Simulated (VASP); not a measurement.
Crystal: ScIn3.

```
CELL_PARAMETERS angstrom
4.46000 0.00000 0.00000
0.00000 4.46000 0.00000
0.00000 0.00000 4.46000
ATOMIC_POSITIONS crystal
In 0.50000 0.50000 0.00000
In 0.50000 0.00000 0.50000
In 0.00000 0.50000 0.50000
Sc 0.00000 0.00000 0.00000
```

* Program: VASP 6.6.1
* Task: single point
* Functional: PBE
* Potentials or basis: VASP PAW PBE potentials, release 64 (In_d, Sc_sv)
* Cutoff: 520 eV
* k mesh: 6 × 6 × 6
* Occupations: fermi-dirac, width 0.05 eV
* Spin: no spin polarisation

On this cell: pressure 3.4 GPa; largest force zero by symmetry; band gap on the k mesh none (metal or under the smearing width).

The same run follows on a disturbed copy (atoms moved at random, drawn with an rms of 0.05 Å):

```
In Sc
1.0
     4.46000    0.00000    0.00000
     0.00000    4.46000    0.00000
     0.00000    0.00000    4.46000
In Sc
3 1
Direct
  0.50458 0.49369 0.98854
  0.50669 0.00153 0.50090
  0.99854 0.51103 0.50317
  0.99874 0.99619 0.01711
```

What does the disturbed cell give?

The energy (extrapolated to zero smearing) moves by +8.0 meV/atom; pressure 3.6 GPa; largest force 0.389 eV/Å; band gap on the k mesh none (metal or under the smearing width).

Forces on the atoms (eV/Å):
```
In  -0.144  0.058  0.278
In  -0.179  0.024  0.041
In   0.162 -0.222  0.006
Sc   0.161  0.140 -0.325
```

Stress tensor (GPa, compression positive):
```
 3.54 -0.04 -0.10
-0.04  3.56 -0.08
-0.10 -0.08  3.66
```

Cost: of two timed runs behind this (PBE single point; inputs of 4 atoms), the shorter took 57 s of wall time and the longer 4.5 min, on one MPI rank of Intel Xeon Platinum 8488C (Sapphire Rapids). Launch command: `mpirun -np 1 vasp_std > vasp.out`. The hosts were shared with other jobs, which can slow a run.
